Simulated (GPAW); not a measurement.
Te2Pd (Merenskyite):

```
CELL_PARAMETERS angstrom
4.03650 0.00000 0.00000
-2.01825 3.49571 0.00000
0.00000 0.00000 5.12620
ATOMIC_POSITIONS crystal
Te 0.66667 0.33333 0.75000
Te 0.33333 0.66667 0.25000
Pd 0.00000 0.00000 0.00000
```

| Quantity | Value |
| --- | --- |
| Program | GPAW 26.7.0 |
| Task | relaxation of cell and atoms |
| Functional | PBEsol |
| Dispersion | D3(BJ) |
| Potentials or basis | PAW data sets generated in the run's folder for this functional |
| Cutoff | 600 eV |
| Basis | pw |
| k mesh | 6 × 6 × 4 |
| Occupations | fermi-dirac, width 0.05 eV |
| Spin | no spin polarisation |

At the start: pressure -1.6 GPa; volume 24.11 Å³/atom.

Problem. Where does the relaxation end?

Solution. Over 11 steps the energy falls by 36.5 meV/atom and the volume is 22.66 Å³/atom (-6.0 %); space group P-3m1 (No. 164, to 0.05 Å).

The path:
```csv
step,energy change (eV),largest force (eV/Å),pressure (GPa),volume (Å³)
1,0.0000,0.6916,-1.63,72.33
2,-0.0160,0.6199,-1.70,72.08
3,-0.1044,0.0729,-1.14,68.79
4,-0.1057,0.0816,-0.80,68.46
5,-0.1073,0.0472,-0.11,67.99
6,-0.1078,0.0088,0.15,67.89
7,-0.1082,0.0179,0.23,67.90
8,-0.1086,0.0386,0.25,67.93
9,-0.1092,0.0486,0.19,67.97
10,-0.1096,0.0323,0.09,67.98
11,-0.1096,0.0086,0.01,67.97
```

Final structure:
```cif
data_structure
_symmetry_space_group_name_H-M 'P 1'
_symmetry_Int_Tables_number 1
_cell_length_a 3.9856
_cell_length_b 3.9856
_cell_length_c 4.9405
_cell_angle_alpha 90.000
_cell_angle_beta 90.000
_cell_angle_gamma 120.000
_cell_volume 67.97
loop_
_atom_site_label
_atom_site_type_symbol
_atom_site_fract_x
_atom_site_fract_y
_atom_site_fract_z
_atom_site_occupancy
Te1 Te 0.66667 0.33333 0.72653 1
Te2 Te 0.33333 0.66667 0.27347 1
Pd1 Pd 0.00000 0.00000 0.00000 1
```

Caveat: the real-space grid changes only in steps as the cell moves; pairwise dispersion overbinds metals, which lowers pressure and volume.

Cost: the PBEsol+D3(BJ) cell relaxation behind this (3 atoms in its input) took 3.7 min of wall time on one thread of Arm Neoverse V2. The host was shared, so the time is rough.
